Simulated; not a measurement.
A plane-wave DFT run (scalar-relativistic PAW potentials unless the input names others): input and command.

```yaml
crystal:
  lattice:
    - [4.2534472741, 0.0, 0.0]
    - [0.0, 4.2534472741, 0.0]
    - [0.0, 0.0, 5.9787459756]
  atoms:
    - { symbol: Ag, position: [0.5, 0.5, 0.0] }
    - { symbol: Sb, position: [0.0, 0.0, 0.5] }
    - { symbol: Te, position: [0.0, 0.0, 0.0] }
    - { symbol: Te, position: [0.5, 0.5, 0.5] }
basis:
  ecutwfc: 420
kpoints:
  mp_grid: { grid: [10, 10, 8] }
hamiltonian:
  xc: pbesol
scf:
  occupations: { method: fixed }
  max_iter: 80
output:
  forces: true
  eigenvalues: true
  stress: true
```

```bash
dft run input.yaml --threads 2 --pin off --max-ram 4096MiB --backend cpu --events-out ev --progress --plain --runs-dir out
```

Abridged log:
```
Pseudopotentials: kind: paw
Pseudopotential: Ag, paw, valence charge 19, recommended cutoff 420 eV (normal)
Pseudopotential: Sb, paw, valence charge 15, recommended cutoff 420 eV (normal)
Pseudopotential: Te, paw, valence charge 16, recommended cutoff 420 eV (normal)
Functional definition: PBEsol
Crystal: 4 atoms, lattice volume = 108.166 Å³
Basis set: ecut = 420 eV, 2123 PW (Γ), exchange–correlation on 60×60×80 points (8 copies of the dense FFT grid, shifted against one another)
Bands: 40, of which v1, the nominal top of the filled ones, is band 33 counted from 1 (32 counted from 0)
Symmetry: 16 space group operations
Space group: P4/mmm (ITA 123), of the structure as read, at distance tolerance 4.8e-5 Å
k-points: 105 of 800
Initial density: superposition of atomic densities (neutral atoms: chi_scale 0, normalization atom), corrected by the library's trained network
Initial wavefunctions: pseudopotential atomic-orbital guess
Functional: x = pbesol(κ = 0.804, μ = 0.12345679), c = pbesol(β = 0.046)
SCF iter   1: F=—  HF=-27733.432583 eV  |F-HF|=—  |Δ(HF+E_count)|=         —  Δρ=4.26e-3  dr2=2.84e-2  ethr=1.77e-3  ⟨swp⟩=5.1  Hψ=13999  notcnv=0  defer=501
SCF iter   2: F=—  HF=-27733.425676 eV  |F-HF|=—  |Δ(HF+E_count)|=   6.91e-3  Δρ=1.50e-3  dr2=2.76e-3  ethr=4.31e-5  ⟨swp⟩=2.1  Hψ=6708  notcnv=0  defer=521
SCF iter   3: F=—  HF=-27733.425242 eV  |F-HF|=—  |Δ(HF+E_count)|=   4.34e-4  Δρ=6.52e-4  dr2=5.81e-4  ethr=4.18e-6  ⟨swp⟩=2.7  Hψ=6892  notcnv=0  defer=523
SCF iter   4: F=—  HF=-27733.425243 eV  |F-HF|=—  |Δ(HF+E_count)|=   7.76e-7  Δρ=2.24e-4  dr2=6.83e-5  ethr=8.81e-7  ⟨swp⟩=2.2  Hψ=5218  notcnv=0  defer=503
SCF iter   5: F=—  HF=-27733.425227 eV  |F-HF|=—  |Δ(HF+E_count)|=   1.56e-5  Δρ=4.92e-5  dr2=3.61e-6  ethr=1.03e-7  ⟨swp⟩=2.0  Hψ=5413  notcnv=0  defer=399
SCF iter   6: F=—  HF=-27733.425228 eV  |F-HF|=—  |Δ(HF+E_count)|=   1.29e-6  Δρ=1.38e-5  dr2=2.41e-7  ethr=5.48e-9  ⟨swp⟩=2.0  Hψ=5343  notcnv=0  defer=402
SCF iter   7: F=-27733.425229 eV  HF=-27733.425229 eV  |F-HF|=1.98e-9  |Δ(HF+E_count)|=   1.24e-7  Δρ=4.42e-6  dr2=2.37e-8  ethr=1.52e-10  ⟨swp⟩=12.6  Hψ=22751  notcnv=0
SCF 1 converged in 7 iterations: F = -27733.425229 eV  dr2 = 2.37e-8
SCF converged after 7 iterations
Free energy (F): -27733.425229 eV
Harris-Foulkes:  -27733.425229 eV  (|F-HF|=1.98e-9)
Internal energy: -27733.425229 eV  (E = F + TS)
E sigma→0 (E₀):  -27733.425229 eV
Fermi energy:    11.278033 eV
--- Forces (eV/Å), atoms counted from 1 ---
  atom   1  Ag     0.00000000     0.00000000     0.00000000
  atom   2  Sb     0.00000000     0.00000000     0.00000000
  atom   3  Te     0.00000000     0.00000000     0.00000000
  atom   4  Te     0.00000000     0.00000000     0.00000000
--- Stress (GPa, compression-positive) ---
        0.211017       0.000000       0.000000
        0.000000       0.211017       0.000000
        0.000000       0.000000      -0.202825
  P = ⅓ Tr σ = 0.0731 GPa (0.731 kbar)
```

Problem. What is wrong with this input?

Solution. The fault is fixed occupations on a metal: they fill the same number of bands at every k-point, while the true filling differs from point to point (scf.occupations: {"method": "gaussian", "width": 0.1} → {"method": "fixed"}, the first being the value of the sound run). Setting it back cures it. The run converged all the same, with an energy at zero smearing 10.00 meV/atom above the reference's, pressure 0.07 GPa, largest force 0.000 eV/Å, no gap on the mesh, so convergence alone doesn't show that an input is right. A reference run on usual settings, whose relaxation ended at this geometry, converged, and the end of its own relaxation has pressure 0.00 GPa, largest force 0.000 eV/Å, no gap on the mesh.

It took 10 s on 2 threads of Arm Neoverse V2 (shared host), peak memory 0.6 GiB.